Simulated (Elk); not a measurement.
MgS (Niningerite):

```
CELL_PARAMETERS angstrom
0.00000 2.60165 2.60165
2.60165 0.00000 2.60165
2.60165 2.60165 0.00000
ATOMIC_POSITIONS crystal
S 0.50000 0.50000 0.50000
Mg 0.00000 0.00000 0.00000
```

Base run:

```yaml
Program: Elk 11.2.3 (patched build)
Functional: LDA
Potentials_or_basis: APW+lo
rgkmax: 8
k_mesh: 9 × 9 × 9
Occupations: fermi-dirac, width 0.05 eV
Spin: no spin polarisation
```

Its results: band gap on the k mesh 2.69 eV, indirect (least direct gap 3.48 eV).

After a change of settings the same cell gave: band gap on the k mesh 2.84 eV, indirect (least direct gap 3.60 eV). Which change was it?
A. functional from LDA to TB-mBJ
B. functional from LDA to TB-mBJ; muffin-tin radii from S 2.2, Mg 2.2 bohr to Mg 2.2, S 2.2 bohr
C. functional from LDA to PBEsol

C.

Caveats: the mesh misses the band edges, which the band path finds closer together.

Not every run made on this cell is shown here.

Timing: 5 timed runs behind this (inputs of 2 atoms) took 8.6 to 33 s of wall time each (median 8.9 s), on 2 to 4 threads of Intel Xeon Platinum 8259CL (Skylake/Cascade Lake) or Intel Xeon Platinum 8581C (Emerald Rapids). The hosts were shared with other jobs, which can slow a run.
